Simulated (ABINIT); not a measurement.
CeO2:

```xyz
3
Lattice="0.0000 2.7037 2.7037 2.7037 0.0000 2.7037 2.7037 2.7037 0.0000" Properties=species:S:1:pos:R:3 pbc="T T T"
Ce    0.0000    0.0000    0.0000
O     4.0555    4.0555    4.0555
O     1.3518    1.3518    1.3518
```

Base run:

- Program: ABINIT 10.8.3 (patched build)
- Functional: PBE
- Potentials or basis: JTH PAW PBE v2.0
- Cutoff: 680 eV
- k mesh: 7 × 7 × 7
- Occupations: fermi-dirac, width 0.05 eV
- Spin: collinear spin, ferromagnetic start
- Starting moments: [1.0, 0.0, 0.0] μB

Its results: band gap on the k mesh 1.98 eV, indirect (least direct gap 2.03 eV); pressure 8.8 GPa; net moment 0.00 μB per cell.

Task: The run is repeated on the same cell with these changes: functional from PBE to PBEsol. What comes out?

Result: Band gap on the k mesh 1.98 eV, indirect (least direct gap 2.04 eV); pressure 2.0 GPa; net moment 0.00 μB per cell.

PBEsol binds more tightly than PBE, so the same cell stands under less pressure.

Caveats: the magnetic or orbital state may not be the lowest; small starting moments can end in a higher magnetic state in this program; spin-orbit coupling is left out, which moves the levels of the heavy elements; an odd mesh through Γ misses points on the zone boundary, where band edges often lie; without U or exact exchange the f levels are misplaced, which can shift volumes; the PAW data sets were made with another functional, which shifts forces and pressure a little (some runs).

Not every run made on this cell is shown here.

Wall time of the runs with 3 atoms in the input: PBE single point, 3.4 min; PBEsol single point, 4.6 min. They ran on one thread of Arm Neoverse V1. Launch command: `abinit run.abi > log 2>&1`. Each time covers all that its run computed. The hosts were shared with other jobs.
